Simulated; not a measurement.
Crystal: KNi2S2.

```
Ni K S
1.0
    -1.89550    1.89550    6.41450
     1.89550   -1.89550    6.41450
     1.89550    1.89550   -6.41450
Ni K S
2 1 2
Direct
  0.25000 0.75000 0.50000
  0.75000 0.25000 0.50000
  0.00000 0.00000 0.00000
  0.64000 0.64000 0.00000
  0.36000 0.36000 0.00000
```

Below is the output of the program for this cell. Logs are shortened: lines on timing, memory, paths and dates and some standing lists are left out, and cuts for length are marked.

```text
Warning: RAYON_NUM_THREADS=2 ignored (pool sized by the plan → 2); use --threads N
basis.fft_grid_basis auto: the FFT boxes are laid along the combinations [[1, 0, 1], [0, 1, 1], [0, 0, 1]] of the cell's own vectors, 3.791, 3.791 and 6.952 Å long. The dense box has 27×27×48 points. Along the cell's own vectors, as sized, it would have 48×48×48, 3.16 times as many. Of the 16 symmetry operations that the crystal satisfies within crystal.symmetry.tolerance (time reversal apart; of a slab, those that keep its plane) the dense box along the cell's own vectors carries 16, and the one as laid loses 12 of those. basis.fft_grid_basis: typed keeps the cell's own vectors: state it where this run's energies or levels are differenced outside the engine with another run's, or held beside a run that keeps those vectors.
Engine: dft, aarch64-unknown-linux-gnu
Pseudopotentials: kind: paw
Pseudopotential: Ni, paw, valence charge 18, recommended cutoff 420 eV (normal), Ni.paw
Pseudopotential: K, paw, valence charge 9, recommended cutoff 420 eV (normal), K.paw
Pseudopotential: S, paw, valence charge 6, recommended cutoff 420 eV (normal), S.paw
Functional definition: PBEsol
  exchange = pbesol_x
  correlation = pbesol_c
Crystal: 5 atoms, lattice volume = 92.187 Å³
Basis set: ecut = 420 eV, 1817 PW (Γ), FFT grids on a1+a3, a2+a3, a3, exchange–correlation on 54×54×96 points (8 copies of the dense FFT grid, shifted against one another)
Bands: 36, of which v1, the nominal top of the filled ones, is band 29 counted from 1 (28 counted from 0)
Symmetry: 16 space group operations
Space group: I4/mmm (ITA 139), of the structure as read, at distance tolerance 4.5e-5 Å
Magnetic group: BNS 139.531 (UNI 1191), of the structure as read, at distance tolerance 4.5e-5 Å
k-points: 102 of 1000
Non-local potential: Ni, projectors of the file, l = 0: 3, l = 1: 2, l = 2: 3, l = 3: 1
Non-local potential: K, projectors of the file, l = 0: 3, l = 1: 2, l = 2: 2
Non-local potential: S, projectors of the file, l = 0: 2, l = 1: 2, l = 2: 2
PAW form: soft (Blöchl's): semilocal exchange-correlation on the pseudo side does not see the compensation charge
[... 185 lines left out ...]
  atom   4  S      0.00000000    -0.00000000     0.00728304
  atom   5  S      0.00000000     0.00000000    -0.00728304
  max |Σ_I F_I| component: 7.37e-18 eV/Å
--- Stress (GPa, compression-positive) ---
        5.030665       0.000000       0.000000
        0.000000       5.030665       0.000000
       -0.000000      -0.000000       5.034570
  P = ⅓ Tr σ = 5.0320 GPa (50.320 kbar)
--- Band table (eV; the first three rows and the last of 204) ---
  k-point 0 ↑: bands = ["-91.9798", "-91.9667", "-52.5883", "-52.5734", "-52.5613", "-52.5613", "-52.4917", "-52.4917", "-18.9020", "-4.0266", "-3.3239", "-2.3859", "-2.3859", "-1.7980", "4.5115", "5.9975", "6.0644", "6.0644", "6.6114", "6.6114", "7.6385", "9.2167", "9.2876", "9.8075", "9.9952", "9.9952", "10.5580", "12.0363", "12.0363", "12.1142", "13.6720", "14.1331", "15.3082", "15.6459", "17.1509", "18.0809"]
  k-point 1 ↑: bands = ["-91.9792", "-91.9673", "-52.5876", "-52.5741", "-52.5621", "-52.5540", "-52.4992", "-52.4910", "-18.8950", "-3.9639", "-3.2466", "-2.4225", "-2.3640", "-1.8734", "4.6594", "5.8441", "6.0561", "6.1001", "6.3054", "6.6399", "7.7341", "9.1810", "9.2723", "9.6903", "9.7574", "9.7889", "10.6487", "11.6514", "11.6994", "12.0382", "14.3354", "14.7982", "15.7093", "16.1823", "17.2073", "17.9613"]
  k-point 2 ↑: bands = ["-91.9775", "-91.9690", "-52.5857", "-52.5759", "-52.5643", "-52.5350", "-52.5188", "-52.4894", "-18.8768", "-3.7849", "-3.0366", "-2.5172", "-2.3029", "-2.0631", "4.7813", "5.5942", "5.6329", "6.1922", "6.1956", "6.7296", "7.9450", "9.0722", "9.1533", "9.2763", "9.4414", "9.4783", "10.7203", "11.0256", "11.3189", "11.6842", "15.2930", "16.1258", "16.7456", "16.8498", "17.2302", "17.3381"]
  k-point 101 ↓: bands = ["-91.9798", "-91.9667", "-52.5883", "-52.5734", "-52.5613", "-52.5613", "-52.4917", "-52.4917", "-18.9016", "-4.2486", "-2.8285", "-2.3855", "-2.3855", "-2.1230", "5.1303", "5.5519", "6.0244", "6.0244", "6.6379", "6.6379", "7.6399", "9.1509", "9.8097", "9.9090", "10.0382", "10.0382", "10.3206", "10.5580", "12.1234", "12.1234", "14.2230", "14.3515", "15.4151", "16.5324", "17.3518", "17.7332"]
--- Relaxed structure (6 steps of the walk, 6 accepted, 1 SCFs on fresh bases) ---
  F+E_penalty+E_count = -14898.99854834 eV   max|allowed force component| = 7.283e-3 eV/Å   (the final SCF, on the basis selected at the relaxed cell)
  cell:  # Å, volume = 79.1643 Å³
    - [-1.8389493904331191, 1.8389493904331191, 5.8523411173082405]
    - [1.8389493904331191, -1.8389493904331191, 5.8523411173082405]
    - [1.8389493904331191, 1.8389493904331191, -5.8523411173082405]
  atoms:
    - { symbol: Ni, position: [0.2500000000000001, 0.75, 0.5] }
    - { symbol: Ni, position: [0.75, 0.2500000000000001, 0.5] }
    - { symbol: K, position: [-2.8395972402769464e-19, -2.8395972402769517e-19, -4.273776221882782e-34] }
    - { symbol: S, position: [0.6461570286338898, 0.6461570286338898, -9.174606775739838e-34] }
    - { symbol: S, position: [0.35384297136611037, 0.35384297136611037, -8.344807685192893e-34] }
```

Task: Write the input and the command behind it.

Result: Relaxation of cell and atoms with PBEsol, collinear spin, ferromagnetic start. The files as run (others can give the same):

input.yaml
```yaml
crystal:
  lattice:
    - [-1.8955, 1.8955, 6.4145]
    - [1.8955, -1.8955, 6.4145]
    - [1.8955, 1.8955, -6.4145]
  atoms:
    - { symbol: Ni, position: [0.25, 0.75, 0.5], spin: 1.0 }
    - { symbol: Ni, position: [0.75, 0.25, 0.5], spin: 1.0 }
    - { symbol: K, position: [0.0, 0.0, 0.0] }
    - { symbol: S, position: [0.64, 0.64, 0.0] }
    - { symbol: S, position: [0.36, 0.36, 0.0] }
hamiltonian:
  xc: pbesol
  pseudopotentials: { kind: paw }
magnetization:
  spin_polarized: true
kpoints:
  mp_grid: { grid: [10, 10, 10] }
scf:
  occupations: { method: fermi_dirac, width: 0.05 }
output:
  forces: true
  stress: true
  eigenvalues: true
relax:
  f_tol: 0.01
  max_steps: 40
  cell: { stress_tol: 0.05, p_target: 5.0 }
```

Potentials or basis: built-in PAW.
Command:
```console
$ dft run input.yaml --threads 2 --pin off --max-ram 5632MiB --backend cpu --events-out ev --progress --plain --runs-dir out
```

Caveat: the plane-wave basis is chosen anew once the cell has moved, so the energies of steps on either side of that aren't comparable; the PAW data sets come from PBE, with cores solved anew for the run's functional, which leaves a small shift of forces and pressure; the starting moments weren't kept.
